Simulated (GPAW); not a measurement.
Runs of GPAW 26.7.0 on ZnO. Symmetry: F-43m, No. 216, cubic system. The conventional cell has a = 4.629 Å, b = 4.629 Å, c = 4.629 Å, α = 90.00°, β = 90.00°, γ = 90.00°. Zn (site symmetry -43m) is surrounded by 4 O at 2.00 Å. O (site symmetry -43m) has 4 Zn at 2.00 Å as nearest neighbours. Measurements of this composition are mostly on another form, of space group No. 186.

```csv
task,level,k mesh,smearing,maxiter,eps inf used,exx fraction,response ecut,response k mesh,mesh quality,gap on the mesh (eV)
hybrid scf,r2SCAN-EpsX,3 × 3 × 3,fermi-dirac 0.001 eV,40,5.523,0.181,-,-,coarse,2.71
hybrid scf,r2SCAN50,3 × 3 × 3,fermi-dirac 0.001 eV,40,-,0.5,-,-,coarse,5.75
single point,PBE,8 × 8 × 8,fermi-dirac 0.01 eV,150,-,-,-,-,not flagged,0.62
dielectric tensor,PBE,8 × 8 × 8,fermi-dirac 0.001 eV,150,-,-,80 eV,25 × 25 × 25,not flagged,0.62
one-shot levels on a semilocal density,r2SCAN,5 × 5 × 5,fermi-dirac 0.001 eV,150,5.523,-,-,-,coarse,(a)
```

Alike in all rows: potentials or basis GPAW PAW data sets (gpaw-data 1.2.1), pw; no spin polarisation; cell as given; cutoff (eV) 650.

Problem. Estimate the missing entries.

Solution. (a) 1.05.

Caveats: some runs use coarse meshes; exact exchange converges slowly with the k mesh, and this mesh is small (some runs); the scaled meta-GGA exchange is a class typed in the script (some runs); the gap is small at this level, which inflates the dielectric constant (some runs); the long-wavelength limit can be off by several per cent where d states take part (some runs); an odd mesh through Γ misses points on the zone boundary, where band edges often lie (some runs).

Time and hardware: 5 timed runs behind this (inputs of 2 atoms) took 8.4 s to 7.5 min of wall time each (median 4.2 min), on one thread of Arm Neoverse V2. For example: PBE single point, 8.4 s. The hosts were shared with other jobs, which can slow a run.
